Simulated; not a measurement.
## Ideal shear of a crystal plane in InGaP2

The calculation used an electronic-structure code, DFT r2SCAN, scalar-relativistic, plane waves, PAW. Cutoff 500 eV, Γ-centred 8×8×2 k-points, Gaussian smearing of 0.05 eV. No spin polarisation. Energies are free energies at this smearing, counted from the undisturbed cell; pressure is positive in compression.

The undisturbed cell (as given, not relaxed at this level; it stands at -1.9 GPa, and it needn't be the usual structure):

```xyz
12
Lattice="-2.0274 -3.5115 0.0000 2.0274 -3.5115 0.0000 0.0000 0.0000 19.9030" Properties=species:S:1:pos:R:3 pbc="T T T"
In    0.0000    0.0000    5.3439
In    0.0000   -2.3410   11.9782
In    0.0000   -4.6820   18.6126
Ga    0.0000    0.0000   15.2949
Ga    0.0000   -2.3410    2.0262
Ga    0.0000   -4.6820    8.6605
P     0.0000    0.0000   17.6704
P     0.0000   -2.3410    4.4017
P     0.0000   -4.6820   11.0361
P     0.0000    0.0000    7.9255
P     0.0000   -2.3410   14.5599
P     0.0000   -4.6820    1.2912
```

The cut lies on the cell's a–b face, a (0 0 -1) plane (indices in the standard cell, whose axes needn't be the Cartesian ones shown) of area 14.24 Å², between layers 2.58 Å apart. Vector c is tilted by f times 1·a + 0·b (length 4.055 Å) with the atoms' Cartesian places fixed: one unrelaxed fault a cell. The traction is dγ/du, the slope of γ against the slip u in Å. Some rows repeat others by symmetry and weren't run.

```csv
f,γ (mJ/m²),traction (GPa)
0.0000,0,0.0
0.1000,67,3.3
0.2000,276,6.9
0.3000,613,9.3
0.4000,974,7.6
0.5000,1144,0.0
0.6000,974,-7.6
0.7000,613,-9.3
0.8000,276,-6.9
0.9000,67,-3.3
```

Read off the first barrier and the stress needed to climb it, and compare with Frenkel's sinusoid.

The first sampled maximum lies at f = 0.500, a slip of 2.03 Å, with γ ≈ 1144 mJ/m², which stands in for the unstable fault energy γ_us, and the steepest sampled slope before it is 9.3 GPa. A sinusoid γ = γ_us sin²(πu/λ) with its maximum there has λ = 4.05 Å and a largest slope πγ_us/λ = 8.9 GPa (1 mJ/m² per Å = 0.01 GPa). The stand-in is too high: the stress and forces give a traction of 2.2 GPa across the line at this point, so it is no saddle, and slip that bends off the line crosses lower.

Is there a metastable fault on this line?

Apart from points where γ returns to about zero, no local minimum shows among the samples, so at this sampling the line offers no fault for a dislocation to split on; a fault can still lie off the line.

The cut is rigid; relaxing the faces lowers these energies and usually the stresses. The start isn't at rest at this level: it stands under -1.9 GPa with forces up to 0.05 eV/Å, so these aren't the figures of the relaxed crystal.

Cost: 6 runs of about 14 core-minutes in all, on Oxide Virtual Turin-like Processor (Zen 5) (shared hosts).